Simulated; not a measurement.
Crystal: CrBr2.

```
CELL_PARAMETERS angstrom
3.74467 -1.83106 0.00000
3.74467 1.83106 0.00000
-0.72685 0.00000 6.46595
ATOMIC_POSITIONS crystal
Br 0.35423 0.35423 0.76677
Br 0.64577 0.64577 0.23323
Cr 0.00000 0.00000 0.00000
```

The cell is a database's computed one.

Base run:

```yaml
Program: an electronic-structure code
Functional: revPBE
Potentials_or_basis: built-in PAW
Cutoff: "420 eV (not typed: the program's choice for these potentials)"
k_mesh: 8 × 8 × 4
Occupations: fermi-dirac, width 0.05 eV
Spin: collinear spin, ferromagnetic start
Starting_moments: "[0.0, 0.0, 3.0] μB"
```

Its results: band gap on the k mesh 0.56 eV, indirect (least direct gap 0.75 eV); pressure 1.2 GPa; net moment 4.00 μB per cell; site moments Br -0.02; Cr +3.52 μB; largest force 0.034 eV/Å.

Question: The run is repeated on the same cell with these changes: functional from revPBE to BLYP. What comes out?

Answer: Band gap on the k mesh 0.56 eV, indirect (least direct gap 0.74 eV); pressure 2.0 GPa; net moment 4.00 μB per cell; site moments Br +0.00; Cr +3.50 μB; largest force 0.122 eV/Å.

Caveats: this functional lacks dispersion, which binds the layers, so the pressure and a relaxed spacing across them are unreliable; the PAW data sets come from PBE, with cores solved anew for the run's functional, which leaves a small shift of forces and pressure.

Wall times with 3 atoms in the input: BLYP band structure, 54 s; revPBE band structure, 55 s. They ran on 2 threads of AMD EPYC 7571. Launch command: `dft run input.yaml --threads 2 --pin off --max-ram 5632MiB --backend cpu --events-out ev --progress --plain --runs-dir out`. This isn't a like-for-like benchmark. The hosts were shared, and the program was a development build.
